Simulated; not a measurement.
TlCu2S2 (Thalcusite):

```
Tl Cu S
1.0
    -1.88855    1.88855    6.68955
     1.88855   -1.88855    6.68955
     1.88855    1.88855   -6.68955
Tl Cu S
1 2 2
Direct
  0.00000 0.00000 0.00000
  0.25000 0.75000 0.50000
  0.75000 0.25000 0.50000
  0.64000 0.64000 0.00000
  0.36000 0.36000 0.00000
```

* Program: an electronic-structure code
* Task: relaxation of cell and atoms
* Functional: PBEsol
* Potentials or basis: built-in PAW
* Cutoff: 420 eV (not typed: the program's choice for these potentials)
* k mesh: 10 × 10 × 10
* Occupations: fermi-dirac, width 0.05 eV
* Spin: no spin polarisation

At the start: volume 19.09 Å³/atom.

Task: How do energy, volume and symmetry change on relaxing?

Result: It ends after 6 steps and the volume is 18.31 Å³/atom (-4.1 %); space group I4/mmm (No. 139, to 0.05 Å).

The path:
| step | energy change (eV) | largest force (eV/Å) | volume (Å³) |
| --- | --- | --- | --- |
| 1 | 0.0000 | 0.9422 | 95.44 |
| 2 | -0.1038 | 0.5091 | 93.16 |
| 3 | -0.1366 | 0.0998 | 91.21 |
| 4 | -0.1379 | 0.0130 | 91.55 |
| 5 | -0.1379 | 0.0025 | 91.53 |
| 6 | -0.1367 | 0.0023 | 91.53 |

Final structure:
```yaml
crystal:
  lattice:
    - [-1.84888, 1.84888, 6.69433]
    - [1.84888, -1.84888, 6.69433]
    - [1.84888, 1.84888, -6.69433]
  atoms:
    - { symbol: Tl, position: [0.00000, 0.00000, 0.00000] }
    - { symbol: Cu, position: [0.25000, 0.75000, 0.50000] }
    - { symbol: Cu, position: [0.75000, 0.25000, 0.50000] }
    - { symbol: S, position: [0.64552, 0.64552, 0.00000] }
    - { symbol: S, position: [0.35448, 0.35448, 0.00000] }
```

Caveat: the plane-wave basis is chosen anew once the cell has moved, so the energies of steps on either side of that aren't comparable; the run has no spin polarisation; the PAW data sets come from PBE, with cores solved anew for the run's functional, which leaves a small shift of forces and pressure.

Time and hardware: the PBEsol cell relaxation behind this (5 atoms in its input) needed 77 s (wall time) on 2 threads of Arm Neoverse V1, with a peak memory of 0.58 GiB. Launch command: `dft run input.yaml --threads 2 --pin off --max-ram 5632MiB --backend cpu --events-out ev --progress --plain --runs-dir out`. The host was shared with other jobs. The program was a development build.
